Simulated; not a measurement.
Crystal: TiNi.

```xyz
4
Lattice="2.8837 0.0000 0.0000 0.0000 4.1062 0.0000 -0.6446 0.0000 4.6227" Properties=species:S:1:pos:R:3 pbc="T T T"
Ni   -0.0011    3.0796    0.8080
Ni    2.2402    1.0266    3.8146
Ti    1.5161    1.0266    1.3017
Ti    0.7230    3.0796    3.3209
```

Base run:

| Quantity | Value |
| --- | --- |
| Program | unnamed code |
| Functional | PBEsol |
| Potentials or basis | all-electron LAPW, scalar-relativistic |
| Cutoff | 274 eV |
| Density cutoff | 1095 eV |
| Basis error allowed | 0.002 eV/atom |
| k mesh | 9 × 7 × 6 |
| Occupations | fermi-dirac, width 0.05 eV |
| Spin | collinear spin, ferromagnetic start |
| Starting moments | [1.0, 1.0, 1.0, 1.0] μB |

Its results: pressure -5.9 GPa; net moment 0.00 μB per cell; largest force 0.143 eV/Å.

**Question.** The run is repeated on the same cell with these changes: potentials or basis from all-electron LAPW, scalar-relativistic to all-electron LAPW, non-relativistic. What comes out?

**Answer.** Pressure -3.6 GPa; net moment 0.00 μB per cell; largest force 0.091 eV/Å.

Not every run made on this cell is shown here.

Time and hardware: of two timed runs behind this (PBEsol band structure; inputs of 4 atoms), the shorter took 42 s of wall time and the longer 53 s, on 4 threads of Arm Neoverse V2. The hosts were shared, and the program was a development build.
